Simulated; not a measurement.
Input and command of a calculation (plane waves; scalar-relativistic PAW potentials unless the input names others):

```yaml
crystal:
  lattice:
    - [0.0, -2.2015871054, -2.2015871054]
    - [0.0, 2.2015871054, -2.2015871054]
    - [4.4031742107, 0.0, 0.0]
  atoms:
    - { symbol: Al, position: [0.5, 0.5, 0.5], spin: 2.0 }
    - { symbol: Al, position: [0.0, 0.0, 0.0] }
    - { symbol: "N", position: [0.0, 0.5, 0.25] }
    - { symbol: "N", position: [0.5, 0.0, 0.75] }
basis:
  ecutwfc: 420
kpoints:
  mp_grid: { grid: [8, 8, 6] }
hamiltonian:
  xc: pbe
scf:
  occupations: { method: gaussian, width: 0.05 }
  max_iter: 50
output:
  forces: true
  eigenvalues: true
  stress: true
```

```bash
dft run input.yaml --threads 1 --pin off --max-ram 2560MiB --backend cpu --events-out ev --progress --plain --runs-dir out
```

**Question.** What is wrong with this input?

**Answer.** The program refuses it, because of a moment without spin polarisation (crystal.atoms[0].spin: not typed → 2.0). Without that key it is accepted.

Abridged log:
```
Error: inconsistent input (magnetization.spin_polarized): false but per-atom `spin:`, `per_species`, `initial_magnetization`, `magnetic_field`, or `spin_locking` is set
```